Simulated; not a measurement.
A plane-wave DFT run (scalar-relativistic PAW potentials unless the input names others): input and command.

```yaml
crystal:
  lattice:
    - [6.8218119282, 0.0, 0.0]
    - [0.0, 3.7596398354, 0.0]
    - [0.0, 0.0, 5.2017439112]
  atoms:
    - { symbol: Hf, position: [0.1755908222, 0.25, 0.1264896848] }
    - { symbol: Hf, position: [0.3244091778, 0.75, 0.6264896848] }
    - { symbol: Hf, position: [0.6755908222, 0.25, 0.3735103152] }
    - { symbol: Hf, position: [0.8244091778, 0.75, 0.8735103152] }
    - { symbol: Si, position: [0.0430603597, 0.25, 0.6402012503] }
    - { symbol: Si, position: [0.4569396403, 0.75, 0.1402012503] }
    - { symbol: Si, position: [0.5430603597, 0.25, 0.8597987497] }
    - { symbol: Si, position: [0.9569396403, 0.75, 0.3597987497] }
basis:
  ecutwfc: 420
kpoints:
  mp_grid: { grid: [6, 10, 8] }
hamiltonian:
  xc: pbesol
scf:
  occupations: { method: gaussian, width: 0.1 }
  max_iter: 60
output:
  forces: true
  eigenvaluess: true
  stress: true
```

```bash
dft run input.yaml --threads 2 --pin off --max-ram 5120MiB --backend cpu --events-out ev --progress --plain --runs-dir out
```

Q: Will this input run?

A: The program refuses it, because of a misspelt key (the key output.eigenvalues typed as eigenvaluess). With the key spelt rightly it is accepted.

Abridged log:
```
Error: YAML parse error: error: line 26 column 3: unknown field `eigenvaluess`, expected one of write_density, write_potential, write_potential_components, volumetric_format, write_bands, fatbands, populations, hubbard, elf, band_densities, bader, dos, optics, efg, charged_corrections, wannier, polarization, topological_invariants, transmission, current_voltage, crpa, pair_interaction, rpa_energy, embedding, core_levels, xc_energy_on_converged_density, boltztrap, local_orbitals, orbitals, eigenstates, states_by_energy, atomic_orbital_hamiltonian, active_space, given_orbital_levels, support_mat ...
  --> <input>:26:3
   |
24 | output:
25 |   forces: true
26 |   eigenvaluess: true
   |   ^ unknown field `eigenvaluess`, expected one of write_density, write_potential, write_potential_components, volumetric_format, write_bands, fatbands, populations, hubbard, elf, band_densities, bader, dos, optics, efg, charged_corrections, wannier, polarization, topological_invariants, transmission, current_voltage, crpa, pair_interaction, rpa_energy, embedding, core_levels, xc_energy_on_converged_density, boltztrap, local_orbitals, orbitals, eigenstates, states_by_energy, atomic_orbital_hamiltonian, active_space, given_orbital_levels, support_matrices, forces, stress, cutoff_correction, ...
27 |   stress: true
   |
```